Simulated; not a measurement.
**Relaxation: Yb2InGe2**

Input:

```yaml
crystal:
  lattice:
    - [7.142644, 0.0, 0.0]
    - [0.0, 7.142644, 0.0]
    - [0.0, 0.0, 4.269215]
  atoms:
    - { symbol: Yb, position: [0.17477, 0.67477, 0.5] }
    - { symbol: Yb, position: [0.32523, 0.17477, 0.5] }
    - { symbol: Yb, position: [0.82523, 0.32523, 0.5] }
    - { symbol: Yb, position: [0.67477, 0.82523, 0.5] }
    - { symbol: In, position: [0.0, 0.0, 0.0] }
    - { symbol: In, position: [0.5, 0.5, 0.0] }
    - { symbol: Ge, position: [0.377, 0.877, 0.0] }
    - { symbol: Ge, position: [0.123, 0.377, 0.0] }
    - { symbol: Ge, position: [0.623, 0.123, 0.0] }
    - { symbol: Ge, position: [0.877, 0.623, 0.0] }
kpoints:
  mp_grid: { grid: [4, 4, 6], shift: [0, 0, 0] }
magnetization:
  spin_polarized: false
scf:
  occupations: { method: fermi_dirac }
  lower_state_search: "off"
hamiltonian:
  pseudopotentials: { kind: paw }
  xc: pbe
basis:
  ecutwfc: 420
  fft_grid_basis: typed
relax:
  max_steps: 40
  cell: { p_target: 0.0 }
  f_tol: 0.03
output:
  forces: true
  stress: true
  eigenvalues: true
  bader: true
  populations: true
  elf: true
  write_potential: true
  volumetric_format: npy
  dos:
    e_range: [-12, 8]
    de: 0.05
    projected: { site_lists: { Ge: [Ge], In: [In], Yb: [Yb] } }
  write_density: true
checkpoint:
  read: saved_state
```

The command:

```bash
dft run input.yaml --threads 2 --pin off --max-ram 2560MiB --backend cpu --events-out ev --progress --plain --runs-dir out
```

Origin of the cell: a database entry, scaled a little.

The smearing width isn't typed, so it takes its default of 0.1 eV.

The saved state is a converged single point of the same cell.

Steps («new basis» is an SCF on plane waves selected anew at the same cell):

| step | ΔF (meV/atom) | max force component (eV/Å) | P (GPa) | volume (Å³) | SCF iterations | step was |
| --- | --- | --- | --- | --- | --- | --- |
| 1 | 0.0 | 0.077 | 4.22 | 217.80 | 9 | accepted |
| 2 | -15.3 | 0.109 | -1.27 | 239.45 | 10 | accepted |
| 3 | -18.7 | 0.018 | -0.16 | 233.87 | 8 | accepted |
| 4 | -18.8 | 0.002 | 0.01 | 233.08 | 7 | accepted |
| 5 | -19.1 | 0.002 | 0.02 | 233.08 | 8 | new basis |

Before:

Space group P4/mbm (No. 127); the run's cell has a = 7.143 Å, b = 7.143 Å, c = 4.269 Å, α = 90.00°, β = 90.00°, γ = 90.00°. Shortest distances: Ge–Ge 2.48 Å, Ge–In 2.83 Å, Ge–Yb 2.95 Å, In–Yb 3.39 Å, Yb–Yb 3.53 Å.

After:

Space group P4/mbm (No. 127); the run's cell has a = 7.335 Å, b = 7.335 Å, c = 4.332 Å, α = 90.00°, β = 90.00°, γ = 90.00°. Shortest distances: Ge–Ge 2.55 Å, Ge–In 2.91 Å, Ge–Yb 3.02 Å, In–Yb 3.47 Å.

```
CELL_PARAMETERS angstrom
7.33476 0.00000 0.00000
0.00000 7.33476 0.00000
0.00000 0.00000 4.33243
ATOMIC_POSITIONS crystal
Yb 0.17492 0.67492 0.50000
Yb 0.32508 0.17492 0.50000
Yb 0.82508 0.32508 0.50000
Yb 0.67492 0.82508 0.50000
In 0.00000 0.00000 0.00000
In 0.50000 0.50000 0.00000
Ge 0.37727 0.87727 0.00000
Ge 0.12273 0.37727 0.00000
Ge 0.62273 0.12273 0.00000
Ge 0.87727 0.62273 0.00000
```

| Property | Result |
| --- | --- |
| Free energy lowered by | 19.1 meV/atom |
| Volume change | 7.01 % |
| Final pressure | 0.02 GPa |
| Relaxation steps listed | 5 |

Caveats: f shells without a U or exact exchange are poorly placed; no spin polarisation, so a magnetic state may lie lower; no spin-orbit coupling, though heavy elements are present; the relaxation held the start's symmetry, so the end may be a saddle point.

It ran for 6 min on 2 threads of Arm Neoverse N1, with other jobs on the host, peak memory 0.94 GiB, from a saved density.
